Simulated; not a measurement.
Write the native input for the program that does the following.

| Property | Result |
| --- | --- |
| Task | elastic constants |
| Functional | r2SCAN |
| Dispersion | D3(BJ) |
| Potentials or basis | all-electron LAPW, scalar-relativistic |
| Cutoff | 309 eV (chosen from the basis error) |
| Basis error allowed | 0.002 eV/atom |
| k mesh | 8 × 8 × 8 |
| Occupations | fixed |
| Spin | no spin polarisation |

BAs:

```
As B
1.0
     0.00000    2.38850    2.38850
     2.38850    0.00000    2.38850
     2.38850    2.38850    0.00000
As B
1 1
Direct
  0.25000 0.25000 0.25000
  0.00000 0.00000 0.00000
```

These files were run (other wordings do the same):

input.yaml

```yaml
crystal:
  lattice: { a: 4.777, b: 4.777, c: 4.777, alpha: 90.0, beta: 90.0, gamma: 90.0 }
  space_group: 216
  setting: { hermann_mauguin: F-43m }
  reduce_to_primitive: true
  atoms:
    - { symbol: As, position: [0.25, 0.25, 0.25] }
    - { symbol: B, position: [0.0, 0.0, 0.0] }
kpoints:
  mp_grid: { grid: [8, 8, 8] }
scf:
  occupations: { method: fixed }
hamiltonian:
  xc: r2scan
  dispersion: d3bj
  pseudopotentials: { kind: all_electron, lapw: { basis_error: 0.002 } }
output:
  forces: true
  stress: true
elastic:
  mode: relaxed_ion
  stencil: two_point
```

Potentials or basis: all-electron LAPW, scalar-relativistic.

Command:

```console
$ dft run input.yaml --threads 1 --pin off --max-ram 2560MiB --backend cpu --events-out ev --progress --plain --runs-dir out
```

It gave:

The pressure is -1.1 GPa and the band gap on the k mesh is 1.38 eV, indirect (least direct gap 3.44 eV). The elastic constants C11, C12, C44 are 289, 65, 159 GPa. The voigt bulk modulus is 140 GPa.

Caveat: the dispersion damping was fitted for another functional or another form of the correction.

It took 2.2 min on 1 thread of Arm Neoverse V2, on a shared host, peak memory 0.4 GiB.
